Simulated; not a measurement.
# Generalised stacking fault in ZrO2

These are results of DFT PBE, scalar-relativistic, plane waves, PAW, not measurements. Cutoff 420 eV, Γ-centred 6×6×2 k-points, Gaussian smearing of 0.05 eV. No spin polarisation. Energies are free energies at this smearing, counted from the undisturbed cell; pressure is positive in compression.

Reference structure (relaxed at this level; this form isn't the usual structure):

```yaml
crystal:
  lattice:
    - [-3.62107, 0.00000, 0.00000]
    - [0.00000, -3.62107, 0.00000]
    - [0.00000, 0.00000, 10.56492]
  atoms:
    - { symbol: Zr, position: [0.00000, 0.00000, 0.79820] }
    - { symbol: Zr, position: [0.00000, 0.00000, 0.29820] }
    - { symbol: Zr, position: [0.50000, 0.50000, 0.04820] }
    - { symbol: Zr, position: [0.50000, 0.50000, 0.54820] }
    - { symbol: O, position: [0.00000, 0.50000, 0.89459] }
    - { symbol: O, position: [0.00000, 0.50000, 0.39459] }
    - { symbol: O, position: [0.00000, 0.50000, 0.14459] }
    - { symbol: O, position: [0.00000, 0.50000, 0.64459] }
    - { symbol: O, position: [0.50000, 0.00000, 0.95181] }
    - { symbol: O, position: [0.50000, 0.00000, 0.45181] }
    - { symbol: O, position: [0.50000, 0.00000, 0.20181] }
    - { symbol: O, position: [0.50000, 0.00000, 0.70181] }
```

The cut lies on the cell's a–b face, a (0 0 1) plane (indices in the standard cell, whose axes needn't be the Cartesian ones shown) of area 13.11 Å², between layers 1.02 Å apart. Vector c is tilted by f times 1·a − 1·b (length 5.121 Å) with the atoms' Cartesian places fixed: one unrelaxed fault a cell.

```csv
f,γ (mJ/m²)
0.0000,0
0.0833,595
0.1667,2384
0.2500,4243
0.3333,4834
0.4167,4974
0.5000,5326
```

Problem. Predict the gap on the mesh (eV) at each point.

Solution.
| f | gap on the mesh (eV) |
| --- | --- |
| 0.0000 | 4.06 |
| 0.0833 | 4.00 |
| 0.1667 | 3.27 |
| 0.2500 | 2.84 |
| 0.3333 | 2.41 |
| 0.4167 | 1.21 |
| 0.5000 | 0.51 |

Cost: 7 runs of about 2.8 core-minutes in all, on Arm Neoverse V2 (shared hosts).